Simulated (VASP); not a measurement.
Write the native input for VASP 6.6.1 that does the following.

```
Task                               : relaxation of cell and atoms
Functional                         : HSE06
Potentials or basis                : VASP PAW PBE potentials, release 64 (Se, Be)
Cutoff                             : 600 eV
k mesh                             : 6 × 6 × 6
Occupations                        : gaussian, width 0.02 eV
Spin                               : no spin polarisation
Ladder                             : gaps
Grid for exact exchange (PRECFOCK) : Fast
Screening parameter                : 0.2 1/A
Further INCAR settings             : ALGO = Normal; EDIFF = 1e-06; IBRION = 2; EDIFFG = -0.02; NSW = 60; ISIF = 3
```

Crystal: BeSe.

```xyz
2
Lattice="0.0000 2.5350 2.5350 2.5350 0.0000 2.5350 2.5350 2.5350 0.0000" Properties=species:S:1:pos:R:3 pbc="T T T"
Se    3.8025    3.8025    3.8025
Be    0.0000    0.0000    0.0000
```

One way to write it, as run:

POSCAR

```
BeSe
1.0
    0.0000000000      2.5350000000      2.5350000000
    2.5350000000      0.0000000000      2.5350000000
    2.5350000000      2.5350000000      0.0000000000
Se Be
1 1
Direct
    0.7500000000      0.7500000000      0.7500000000
    0.0000000000      0.0000000000      0.0000000000
```

INCAR.step1

```
SYSTEM = BeSe
PREC = Accurate
ENCUT = 600
EDIFF = 1E-5
ISMEAR = 0
SIGMA = 0.02
LREAL = .False.
LASPH = .True.
NELM = 80
ALGO = Normal
LWAVE = .True.
LCHARG = .False.
GGA = PE
KPAR = 4
```

INCAR.step2

```
SYSTEM = BeSe
PREC = Accurate
ENCUT = 600
EDIFF = 1E-6
ISMEAR = 0
SIGMA = 0.02
LREAL = .False.
LASPH = .True.
NELM = 80
ALGO = Normal
ISIF = 3
LWAVE = .False.
LCHARG = .False.
GGA = PE
LHFCALC = .True.
HFSCREEN = 0.2
PRECFOCK = Fast
IBRION = 2
NSW = 60
EDIFFG = -0.02
ISTART = 1
KPAR = 4
```

KPOINTS

```
regular mesh
0
Gamma
  6 6 6
  0 0 0
```

Potentials or basis: VASP PAW PBE potentials, release 64 (Se, Be).

Command:

```bash
$ cat potpaw_PBE.64/Se/POTCAR potpaw_PBE.64/Be/POTCAR > POTCAR
$ cp INCAR.step1 INCAR
$ mpirun -np 4 vasp_std > vasp.out
$ cp INCAR.step2 INCAR
$ mpirun -np 4 vasp_std > vasp.out
```

Results of the run:

```yaml
Relaxed_volume: 17.02 Å³/atom
Relaxed_cell: a = 3.638 Å, b = 3.638 Å, c = 3.638 Å, α = 60.00°, β = 60.00°, γ = 60.00°
Space_group_after_relaxing_to_0.05_Å: F-43m (No. 216)
Energy_gained_by_relaxing: 8.6 meV/atom
Ionic_steps: 3
Pressure_after_relaxing: 0.0 GPa
Band_gap_on_the_k_mesh: 3.49 eV, indirect (least direct gap 5.47 eV)
```

Caveat: the PAW data sets were made with another functional, which shifts forces and pressure a little.

Run time: 2.7 min on 4 MPI ranks on Intel(R) Xeon(R) Platinum 8259CL CPU @ 2.50GHz (Skylake/Cascade Lake), on a shared host, peak memory 0.27 GiB a rank.
